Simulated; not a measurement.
## TiNi: the effect of functional

TiNi:

```
Ni Ti
1.0
     2.94768    0.00000    0.00000
     0.00000    2.94768    0.00000
     0.00000    0.00000    2.94768
Ni Ti
1 1
Direct
  0.00000 0.00000 0.00000
  0.50000 0.50000 0.50000
```

The cell comes from a database or a generator and needn't be the stable form of this composition.

The cell isn't the ideal one: volume scaled by 0.96.

Alike in all runs:

```yaml
Program: an electronic-structure code
Task: single point
Potentials_or_basis: all-electron LAPW, scalar-relativistic
Basis_error_allowed: 0.001 eV/atom
k_mesh: 9 × 9 × 9
Occupations: fermi-dirac, width 0.05 eV
Spin: collinear spin, ferromagnetic start
Starting_moments: "[1.0, 1.0] μB"
```

```tsv
functional	cutoff	pressure (GPa)	moment (μB)
LDA	287 eV (chosen from the basis error)	?	?
PBEsol	288 eV (chosen from the basis error)	4.1	0.00
r2SCAN	288 eV (chosen from the basis error)	8.1	0.51
```

Q: What does the run with functional LDA give?

A: Pressure -2.0 GPa; moment 0.00 μB.

Caveats: the starting moments weren't kept (some runs).

Wall times with 2 atoms in the input: LDA single point, 7.8 s; PBEsol single point, 8.7 s; r2SCAN single point, 18 s. They ran on 2 threads of Intel Xeon 6975P-C (Granite Rapids). The times give a sense of scale, and aren't a controlled comparison. The hosts were shared with other jobs. The program was a development build.
